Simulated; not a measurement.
Here is an unrelaxed guess for ZrSe₃.

```
CELL_PARAMETERS angstrom
6.08727 0.00000 0.00000
0.00000 2.92169 3.17191
0.00000 -2.92169 3.17191
ATOMIC_POSITIONS crystal
Zr 0.50000 0.19607 0.19607
Se 0.50000 0.68455 0.10455
Se 0.50000 0.10455 0.68455
Se 0.00000 0.92779 0.92779
```

Level of theory: DFT PBE, scalar-relativistic, plane waves, PAW. Plane waves to 420 eV, a k mesh through Γ of 4×4×4 on the computed 4-atom cell and Gaussian smearing (0.10 eV); no spin polarisation.

Formation energies are uncorrected and refer to the elements' standard structures at the same level.

Question: Estimate its pressure, forces and energy as it stands.

Answer: The pressure is 32.5 GPa (the mean over three directions, positive in compression), the largest force is 3.06 eV/Å, and the energy is +1.44 eV/atom against the elements. The shortest distance is 2.11 Å.

Question: Is it a good guess?

Answer: A poor one: relaxing gains about 2.0 eV/atom (the start's value is from the coarse mesh, so the gain is rough) in 30 ionic steps and ends at −0.59 eV/atom on the finer mesh. The symmetry goes from Amm2 (No. 38) to Cmmm (No. 65). The volume per atom grows by 19.5 %, from 28.2 to 33.7 Å³. The shortest distance goes from 2.11 Å (Zr–Se) to 2.61 Å (Zr–Se). Conventional cell: a = 5.862 Å, b = 8.820 Å, c = 5.215 Å. Zr is surrounded by 6 Se at 2.61–2.65 Å; Se on a site of symmetry 2/m is surrounded by 2 Zr at 2.65 Å and 2 Se at 2.93 Å; Se on a site of symmetry mmm is surrounded by 2 Zr at 2.61 Å.

The last run used a 10×10×10 mesh for its 4-atom cell and Gaussian smearing of 0.10 eV. The end has Amm2 (No. 38) at a tolerance of 0.01 Å; the cell shown is made exact in the group found at 0.05 Å. The reference form of Se is held partly by dispersion forces, which this level lacks. The relaxation can't lower the symmetry of the start, and the grade says only how near the guess is to its own end. A structure relaxed within its symmetry needn't be a true minimum. Another cell of ZrSe3 relaxed alike, in P2_1/m (a cell as deposited in COD), lies 0.48 eV/atom lower, so this cell isn't the stable form at this level.

Wall time of the runs, where recorded: PBE single point (2 runs, 4 atoms), 6.5 to 39 s each; PBE cell relaxation (3 runs, 4 to 8 atoms), 3.1 to 11 min each. They ran on one thread of AMD EPYC 7R43 (Zen 3). Launch command: `dft run input.yaml --threads 1 --pin off --max-ram 2560MiB --backend cpu --events-out ev --progress --plain --runs-dir out`. This isn't a like-for-like benchmark. The hosts were shared, and the program was a development build.
